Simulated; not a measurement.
Ba₄MgCoRe₂O₁₂: what each run costs

Cell: 20 atoms, space group C2/m, a = 5.853 Å, b = 5.853 Å, c = 10.264 Å, α = 106.61°, β = 106.61°, γ = 60.02°.

All runs are DFT with the program on 2 threads of Intel Xeon Processor @ 2.50GHz (Skylake/Cascade Lake) (x86_64; 62 cores open to the job, memory cap 5.0 GiB, no GPU), a shared host.

(1) Rank the runs by wall time, shortest first.
A. single point, r2SCAN, collinear spin, 500 eV, 7×7×4 k-points, smearing 0.05 eV
B. single point, PBE, collinear spin, 420 eV, 7×7×4 k-points, smearing 0.05 eV
C. single point, PBE, collinear spin, 420 eV, 5×5×3 k-points, smearing 0.02 eV

Answers

(1) C (6 min, 1.5 GiB), B (13 min, 2.5 GiB), A (50 min, 3.9 GiB).
